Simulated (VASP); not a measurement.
LaS, 2 atoms in the cell. The structure is cubic, space group Fm-3m (No. 225). Conventional cell: a = 5.854 Å, b = 5.854 Å, c = 5.854 Å, α = 90.00°, β = 90.00°, γ = 90.00°. Around La (site symmetry m-3m) lie 6 S at 2.93 Å. S (site symmetry m-3m) has 6 La at 2.93 Å as nearest neighbours. 

| Item | Value |
| --- | --- |
| Program | VASP 6.6.1 |
| Task | relaxation of cell and atoms |
| Functional | RPBE |
| Potentials or basis | VASP PAW PBE potentials, release 64 (La, S) |
| Cutoff | 600 eV |
| k mesh | 12 × 12 × 12 |
| Occupations | methfessel-paxton, width 0.1 eV |
| Spin | no spin polarisation |
| Further INCAR settings | ALGO = Normal; EDIFF = 1e-06; IBRION = 2; EDIFFG = -0.01; NSW = 90; ISIF = 3 |

Potentials or basis: VASP PAW PBE potentials, release 64 (La, S).

Launch:

```bash
$ cat potpaw_PBE.64/La/POTCAR potpaw_PBE.64/S/POTCAR > POTCAR
$ mpirun -np 1 vasp_std > vasp.out
```

Hardware: 1 thread of Intel(R) Xeon(R) Platinum 8488C (Sapphire Rapids) (shared host).

Question: Estimate the wall time of this run.

Answer: It took 95 s on 1 thread of Intel(R) Xeon(R) Platinum 8488C (Sapphire Rapids), with other jobs on the host, peak memory 0.26 GiB. Counts: scf iterations 34, k points 72, ion steps 3.
